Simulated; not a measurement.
# RbLuSe2 (P1): convergence with k mesh

Aim: find how far k mesh must go before the results for RbLuSe2 settle, at LDA. This setting moves, with any that are tied to it; all else stays.

All numbers are computed with an electronic-structure code; they aren't measurements. Logs are shortened: lines on timing, memory, paths and dates and some standing lists are left out, and cuts for length are marked.

## Step 1: The cell of the first run

The typed cell holds 4 atoms: a = 8.224 Å, b = 8.224 Å, c = 8.224 Å, α = 29.08°, β = 29.08°, γ = 29.08°.

The cell isn't the ideal one: atoms moved at random, drawn with an rms of 0.05 Å.

## Step 2: With k mesh 2 × 2 × 2

Input file input.yaml:

```yaml
crystal:
  lattice:
    - [2.0647, 1.1920551008, 7.8713333333]
    - [-2.0647, 1.1920551008, 7.8713333333]
    - [0.0, -2.3841102016, 7.8713333333]
  atoms:
    - { symbol: Lu, position: [0.497943, 0.496008, 0.498136] }
    - { symbol: Rb, position: [-0.00608, 0.002293, 0.004048] }
    - { symbol: Se, position: [0.777542, 0.764425, 0.765895] }
    - { symbol: Se, position: [0.237316, 0.229874, 0.23351] }
hamiltonian:
  xc: lda
  pseudopotentials: { kind: paw }
kpoints:
  mp_grid: { grid: [2, 2, 2] }
scf:
  occupations: { method: fermi_dirac, width: 0.1 }
output:
  forces: true
  stress: true
  eigenvalues: true
```

Potentials or basis: built-in PAW.

Launch:

```
> dft run input.yaml --threads 2 --pin off --max-ram 5632MiB --backend cpu --events-out ev --progress --plain --runs-dir out
```

Run time: 1.6 s. Hardware: 2 threads of Arm Neoverse V2, shared host; peak memory 0.38 GiB.

Results:

```
Free energy            : -28436.2779 eV
Pressure               : -1.5 GPa
Largest force          : 0.877 eV/Å
Band gap on the k mesh : 1.53 eV, indirect (least direct gap 2.20 eV)
```

## Step 3: With k mesh 3 × 3 × 3

input.yaml: that of step 2 with these lines changed.

```diff
@@ -14,3 +14,3 @@
 kpoints:
-  mp_grid: { grid: [2, 2, 2] }
+  mp_grid: { grid: [3, 3, 3] }
 scf:
```

Potentials or basis: built-in PAW.

Launch:

```
> dft run input.yaml --threads 2 --pin off --max-ram 5632MiB --backend cpu --events-out ev --progress --plain --runs-dir out
```

It took 3.6 s on 2 threads of Arm Neoverse V2, shared host; peak memory 0.36 GiB.

Results:

```
Free energy            : -28436.9133 eV
Pressure               : -2.6 GPa
Largest force          : 0.838 eV/Å
Band gap on the k mesh : 1.86 eV, indirect (least direct gap 2.27 eV)
```

## Step 4: With k mesh 4 × 4 × 4

input.yaml: that of step 3 with these lines changed.

```diff
@@ -14,3 +14,3 @@
 kpoints:
-  mp_grid: { grid: [3, 3, 3] }
+  mp_grid: { grid: [4, 4, 4] }
 scf:
```

Launch:

```
> dft run input.yaml --threads 2 --pin off --max-ram 5632MiB --backend cpu --events-out ev --progress --plain --runs-dir out
```

Run time: 6.8 s. Hardware: 2 threads of Arm Neoverse V2, shared host; peak memory 0.41 GiB.

Results:

| Property | Result |
| --- | --- |
| Free energy | -28437.0038 eV |
| Pressure | -2.9 GPa |
| Largest force | 0.850 eV/Å |
| Band gap on the k mesh | 1.66 eV, indirect (least direct gap 2.29 eV) |

## Step 5: With k mesh 6 × 6 × 6

input.yaml: that of step 4 with these lines changed.

```diff
@@ -14,3 +14,3 @@
 kpoints:
-  mp_grid: { grid: [4, 4, 4] }
+  mp_grid: { grid: [6, 6, 6] }
 scf:
```

Launch:

```
> dft run input.yaml --threads 2 --pin off --max-ram 5632MiB --backend cpu --events-out ev --progress --plain --runs-dir out
```

It took 24 s on 2 threads of Arm Neoverse V2, shared host; peak memory 0.6 GiB.

What came out:

```
Free energy            : -28437.0364 eV
Pressure               : -3.0 GPa
Largest force          : 0.851 eV/Å
Band gap on the k mesh : 1.68 eV, indirect (least direct gap 2.30 eV)
```

## Step 6: With k mesh 7 × 7 × 7

input.yaml: that of step 5 with these lines changed.

```diff
@@ -14,3 +14,3 @@
 kpoints:
-  mp_grid: { grid: [6, 6, 6] }
+  mp_grid: { grid: [7, 7, 7] }
 scf:
```

Potentials or basis: built-in PAW.

Launch:

```
> dft run input.yaml --threads 2 --pin off --max-ram 5632MiB --backend cpu --events-out ev --progress --plain --runs-dir out
```

It took 38 s on 2 threads of Arm Neoverse V2, shared host; peak memory 0.76 GiB.

The run converged. Its results:

* Free energy: -28437.0388 eV
* Pressure: -3.0 GPa
* Largest force: 0.851 eV/Å
* Band gap on the k mesh: 1.72 eV, indirect (least direct gap 2.31 eV)

## Step 7: With k mesh 9 × 9 × 9

input.yaml: that of step 6 with these lines changed.

```diff
@@ -14,3 +14,3 @@
 kpoints:
-  mp_grid: { grid: [7, 7, 7] }
+  mp_grid: { grid: [9, 9, 9] }
 scf:
```

Launch:

```
> dft run input.yaml --threads 2 --pin off --max-ram 5632MiB --backend cpu --events-out ev --progress --plain --runs-dir out
```

Wall time 80 s (2 threads of Arm Neoverse V2, shared host); peak memory 1.2 GiB.

Results (log left out):

| Property | Result |
| --- | --- |
| Free energy | -28437.0398 eV |
| Pressure | -3.0 GPa |
| Largest force | 0.851 eV/Å |
| Band gap on the k mesh | 1.70 eV, indirect (least direct gap 2.31 eV) |

## Step 8: With k mesh 10 × 10 × 10

input.yaml: that of step 7 with these lines changed.

```diff
@@ -14,3 +14,3 @@
 kpoints:
-  mp_grid: { grid: [9, 9, 9] }
+  mp_grid: { grid: [10, 10, 10] }
 scf:
```

Launch:

```
> dft run input.yaml --threads 2 --pin off --max-ram 5632MiB --backend cpu --events-out ev --progress --plain --runs-dir out
```

Run time: 1.8 min. Hardware: 2 threads of Arm Neoverse V2, shared host; peak memory 1.6 GiB.

Results (log left out):

| Property | Result |
| --- | --- |
| Free energy | -28437.0399 eV |
| Pressure | -3.0 GPa |
| Largest force | 0.851 eV/Å |
| Band gap on the k mesh | 1.68 eV, indirect (least direct gap 2.31 eV) |

## Step 9: With k mesh 12 × 12 × 12

input.yaml: that of step 8 with these lines changed.

```diff
@@ -14,3 +14,3 @@
 kpoints:
-  mp_grid: { grid: [10, 10, 10] }
+  mp_grid: { grid: [12, 12, 12] }
 scf:
```

Potentials or basis: built-in PAW.

Launch:

```
> dft run input.yaml --threads 2 --pin off --max-ram 5632MiB --backend cpu --events-out ev --progress --plain --runs-dir out
```

The log of the run:

```text
Warning: RAYON_NUM_THREADS=2 ignored (pool sized by the plan → 2); use --threads N
basis.fft_grid_basis auto: the FFT boxes are laid along the combinations [[1, 0, -1], [0, 1, -1], [0, 0, 1]] of the cell's own vectors, 4.129, 4.129 and 8.224 Å long. The dense box has 30×30×60 points. Along the cell's own vectors, as sized, it would have 60×60×60, 4.00 times as many. basis.fft_grid_basis: typed keeps the cell's own vectors: state it where this run's energies or levels are differenced outside the engine with another run's, or held beside a run that keeps those vectors.
Engine: dft, aarch64-unknown-linux-gnu
Pseudopotentials: kind: paw
Pseudopotential: Lu, paw, valence charge 25, recommended cutoff 420 eV (normal), Lu.paw
Pseudopotential: Rb, paw, valence charge 9, recommended cutoff 420 eV (normal), Rb.paw
Pseudopotential: Se, paw, valence charge 16, recommended cutoff 420 eV (normal), Se.paw
Functional definition: SPW92
  exchange = slater_x
  correlation = pw_c
Crystal: 4 atoms, lattice volume = 116.239 Å³
Basis set: ecut = 420 eV, 2253 PW (Γ), FFT grids on a1−a3, a2−a3, a3
Bands: 40, of which v1, the nominal top of the filled ones, is band 33 counted from 1 (32 counted from 0)
Symmetry: 1 space group operations
Space group: P1 (ITA 1), of the structure as read, at distance tolerance 4.9e-5 Å
k-points: 868 of 1728 (time reversal used)
Non-local potential: Lu, projectors of the file, l = 0: 3, l = 1: 2, l = 2: 2, l = 3: 3
Non-local potential: Rb, projectors of the file, l = 0: 3, l = 1: 2, l = 2: 2
Non-local potential: Se, projectors of the file, l = 0: 2, l = 1: 2, l = 2: 3, l = 3: 1
PAW form: soft (Blöchl's): semilocal exchange-correlation on the pseudo side does not see the compensation charge
PAW frozen core: Lu, regenerated for the run's functional, and the local potential with it (the file was generated under x = pbe(κ = 0.804, μ = 0.2195149727645171), c = pbe(β = 0.06672455060314922))
PAW frozen core: Rb, regenerated for the run's functional, and the local potential with it (the file was generated under x = pbe(κ = 0.804, μ = 0.2195149727645171), c = pbe(β = 0.06672455060314922))
PAW frozen core: Se, regenerated for the run's functional, and the local potential with it (the file was generated under x = pbe(κ = 0.804, μ = 0.2195149727645171), c = pbe(β = 0.06672455060314922))
PAW one-centre angular grid: Lu, 590 points (default); XC on 64 Gauss nodes
PAW one-centre angular grid: Rb, 110 points (default); XC on 64 Gauss nodes
PAW one-centre angular grid: Se, 590 points (default); XC on 64 Gauss nodes
Initial density: superposition of atomic densities (neutral atoms: chi_scale 0, normalization atom), corrected by the library's trained network
Initial wavefunctions: pseudopotential atomic-orbital guess
Functional: x = slater, c = lda
SCF iter   1: F=—  HF=-28437.046828 eV  |F-HF|=—  |Δ(HF+E_count)|=         —  Δρ=4.41e-3  dr2=1.94e-2  ethr=1.77e-3  ⟨swp⟩=8.1  Hψ=158710  notcnv=0
preconditioner: auto → Resta (q_TF=auto, 2.483 Å⁻¹)  ε∞=5.4  [insulator: Δε(μ)=1.619 eV  Ē_g=9.807 eV  σ=0.100 eV  W_gap=1.00  n_scr=30 (ndim 8)  ℏωp=20.7 eV  f_vac=0.094  D(μ)=0.00/eV (n_scr^D=0)  ε∞_Penn≈5.4]
SCF iter   2: F=—  HF=-28437.040987 eV  |F-HF|=—  |Δ(HF+E_count)|=   5.84e-3  Δρ=2.64e-3  dr2=5.57e-3  ethr=2.94e-5  ⟨swp⟩=2.4  Hψ=72601  notcnv=0  defer=50
SCF iter   3: F=—  HF=-28437.041324 eV  |F-HF|=—  |Δ(HF+E_count)|=   3.37e-4  Δρ=1.24e-3  dr2=1.46e-3  ethr=8.43e-6  ⟨swp⟩=3.0  Hψ=67311  notcnv=0  defer=57
SCF iter   4: F=—  HF=-28437.039910 eV  |F-HF|=—  |Δ(HF+E_count)|=   1.41e-3  Δρ=4.44e-4  dr2=2.76e-4  ethr=2.21e-6  ⟨swp⟩=3.0  Hψ=74782  notcnv=0  defer=51
SCF iter   5: F=—  HF=-28437.039899 eV  |F-HF|=—  |Δ(HF+E_count)|=   1.09e-5  Δρ=1.11e-4  dr2=2.50e-5  ethr=4.19e-7  ⟨swp⟩=2.4  Hψ=69035  notcnv=0  defer=94
SCF iter   6: F=—  HF=-28437.039903 eV  |F-HF|=—  |Δ(HF+E_count)|=   3.46e-6  Δρ=4.74e-5  dr2=4.76e-6  ethr=3.79e-8  ⟨swp⟩=2.0  Hψ=61421  notcnv=0  defer=94
SCF iter   7: F=—  HF=-28437.039903 eV  |F-HF|=—  |Δ(HF+E_count)|=   3.01e-7  Δρ=1.94e-5  dr2=7.68e-7  ethr=7.20e-9  ⟨swp⟩=3.0  Hψ=66937  notcnv=0  defer=94
SCF iter   8: F=-28437.039903 eV  HF=-28437.039903 eV  |F-HF|=6.58e-8  |Δ(HF+E_count)|=   1.13e-7  Δρ=8.01e-6  dr2=7.22e-8  ethr=1.52e-10  ⟨swp⟩=11.4  Hψ=263585  notcnv=0
SCF 1 converged in 8 iterations: F = -28437.039903 eV  dr2 = 7.22e-8
SCF converged after 8 iterations
Free energy (F): -28437.039903 eV
Harris-Foulkes:  -28437.039903 eV  (|F-HF|=6.58e-8)
Internal energy: -28437.039883 eV  (E = F + TS)
E sigma→0 (E₀):  -28437.039893 eV
Entropy (-TS):   -0.000020 eV (-0.005 meV/atom)
Fermi energy:    8.583171 eV
--- Per-component energies (eV) ---
  E_band       = -931.641830
  E_kinetic    = 851.385304
  E_local      = -15177.370856  (includes V_loc(G=0)·N_el)
  E_nonlocal   = -414.596060
  E_hartree    = 6833.701757
  E_xc         = -554.416884
  E_vxc        = -593.596723  (∫ρ·V_xc dr)
  E_paw        = -13312.455748  (= ΣΔE_a)
  E_vpaw       = 735.137674  (= ΣTr[D̂ρ^β])
  E_aug_tail   = -0.001188  (compensation charges beyond the density's cutoff)
  E_ewald      = -6670.310826
  E_core_change = 7.024619  (= ΣΔE_core)
  E_smearing   = -0.000020  (= −TS)
  E_closure    = -0.000000  (closes the sum)
  Σ components = -28437.039903   (vs F -28437.039903, Δ=0.00e0)
--- Forces (eV/Å), atoms counted from 1 ---
  atom   1  Lu     0.06709741     0.03880692     0.84748831
  atom   2  Rb     0.04454103     0.02344317    -0.10074430
  atom   3  Se    -0.09239024    -0.06248142    -0.05696827
  atom   4  Se    -0.01924827     0.00023169    -0.68975552
  max |Σ_I F_I| component: 2.02e-5 eV/Å
--- Stress (GPa, compression-positive) ---
       -2.860236       0.071338       0.136294
        0.071338      -2.947647       0.105014
        0.136294       0.105014      -3.108506
  P = ⅓ Tr σ = -2.9721 GPa (-29.721 kbar)
--- Band table (eV; the first three rows and the last of 868) ---
  k-point 0: bands = ["-47.9254", "-38.7676", "-38.7668", "-38.7612", "-38.7603", "-38.7575", "-38.4364", "-38.4358", "-38.4335", "-38.4296", "-38.4292", "-18.6294", "-18.5655", "-18.5646", "-18.5636", "-4.5745", "-4.0486", "-2.5152", "-2.5151", "-2.2398", "3.2651", "3.2654", "3.2770", "3.2821", "3.2977", "3.2983", "3.3183", "4.1992", "5.9607", "5.9747", "7.3176", "7.7302", "7.7330", "10.0388", "10.5964", "10.7492", "10.7702", "12.4139", "12.7274", "12.7558"]
  k-point 1: bands = ["-47.9254", "-38.7676", "-38.7668", "-38.7611", "-38.7603", "-38.7575", "-38.4364", "-38.4358", "-38.4335", "-38.4295", "-38.4292", "-18.6282", "-18.5712", "-18.5658", "-18.5605", "-4.5433", "-4.0261", "-2.5453", "-2.5235", "-2.2598", "3.2648", "3.2667", "3.2785", "3.2824", "3.2952", "3.2980", "3.3161", "4.2833", "5.8584", "5.9810", "7.2664", "7.3599", "7.6251", "10.2851", "10.6113", "10.8984", "10.9705", "12.2190", "12.7946", "13.2349"]
  k-point 2: bands = ["-47.9251", "-38.7676", "-38.7667", "-38.7611", "-38.7603", "-38.7574", "-38.4364", "-38.4358", "-38.4335", "-38.4295", "-38.4292", "-18.6251", "-18.5860", "-18.5690", "-18.5528", "-4.4559", "-3.9685", "-2.6210", "-2.5463", "-2.3122", "3.2643", "3.2707", "3.2819", "3.2834", "3.2907", "3.2974", "3.3104", "4.4932", "5.5920", "6.0239", "6.5263", "7.2908", "7.3822", "10.4083", "10.6915", "11.2558", "11.5805", "12.2722", "12.9301", "13.1705"]
  k-point 867: bands = ["-47.9254", "-38.7676", "-38.7668", "-38.7611", "-38.7603", "-38.7575", "-38.4364", "-38.4358", "-38.4335", "-38.4295", "-38.4292", "-18.6321", "-18.5655", "-18.5645", "-18.5608", "-4.7317", "-3.7479", "-2.5153", "-2.5152", "-2.4243", "3.2646", "3.2650", "3.2665", "3.2802", "3.2977", "3.2982", "3.3183", "4.6684", "6.0026", "6.0198", "6.3290", "7.6161", "7.6187", "10.5863", "10.8010", "10.8218", "11.4036", "12.2127", "12.9792", "13.4210"]
```

Wall time 3.1 min (2 threads of Arm Neoverse V2, shared host); peak memory 2.5 GiB.

Results:

| Quantity | Value |
| --- | --- |
| Free energy | -28437.0399 eV |
| Pressure | -3.0 GPa |
| Largest force | 0.851 eV/Å |
| Band gap on the k mesh | 1.68 eV, indirect (least direct gap 2.31 eV) |

## Step 10: Summary

```csv
k mesh,"energy less the tightest run, at zero smearing (meV/atom)",pressure (GPa),largest force (eV/Å),gap on the mesh (eV),SCF cycles,CPU time (s),peak memory (GiB)
2 × 2 × 2,190.57,-1.46,0.877,1.531,9,2.9,0.38
3 × 3 × 3,31.65,-2.65,0.838,1.860,8,7,0.36
4 × 4 × 4,9.03,-2.86,0.850,1.661,8,13,0.41
6 × 6 × 6,0.87,-2.96,0.851,1.676,8,48,0.6
7 × 7 × 7,0.29,-2.97,0.851,1.721,8,75,0.76
9 × 9 × 9,0.03,-2.97,0.851,1.705,8,160,1.2
10 × 10 × 10,0.01,-2.97,0.851,1.678,8,220,1.6
12 × 12 × 12,0.00,-2.97,0.851,1.678,8,370,2.5
```

Against the tightest run, the energy stays within 1 meV/atom from 6 × 6 × 6 on; the pressure stays within 0.1 GPa from 6 × 6 × 6 on; the largest force stays within 0.005 eV/Å from 4 × 4 × 4 on; the gap on the mesh stays within 0.01 eV from 10 × 10 × 10 on. Meshes of other sizes hit other points, so gaps and Fermi surfaces needn't settle smoothly. The tightest run that finished is the yardstick and may itself not be fully converged.

Caveats: spin-orbit coupling is left out, which moves the levels of the heavy elements; the PAW data sets come from PBE, with cores solved anew for the run's functional, which leaves a small shift of forces and pressure.
